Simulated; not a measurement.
YN:

```
Y N
1.0
     0.00000    2.43850    2.43850
     2.43850    0.00000    2.43850
     2.43850    2.43850    0.00000
Y N
1 1
Direct
  0.00000 0.00000 0.00000
  0.50000 0.50000 0.50000
```

Base run:

- Program: an electronic-structure code
- Functional: PBEsol
- Potentials or basis: all-electron LAPW, scalar-relativistic
- Cutoff: 246 eV
- Density cutoff: 983 eV
- Basis error allowed: 0.001 eV/atom
- k mesh: 9 × 9 × 9
- Occupations: fermi-dirac, width 0.05 eV
- Spin: no spin polarisation
- Hubbard terms: Y d U = 4 eV

Its results: band gap on the k mesh 1.03 eV, indirect (least direct gap 1.48 eV); pressure 4.7 GPa.

Problem. The run is repeated on the same cell with these changes: hubbard terms from Y d U = 4 eV to Y d U = 2 eV. What comes out?

Solution. Band gap on the k mesh 0.56 eV, indirect (least direct gap 0.99 eV); pressure 1.2 GPa.

Caveats: U is the effective U less J, on atomic orbitals that reach past the spheres; an odd mesh through Γ misses points on the zone boundary, where band edges often lie.

Not every run made on this cell is shown here.

Time and hardware: of two timed runs behind this (inputs of 2 atoms), the shorter needed 5.9 s of wall time and the longer 6 s, on one thread of Intel Xeon Platinum 8488C (Sapphire Rapids). The hosts were shared, so the times are rough. The program was a development build.
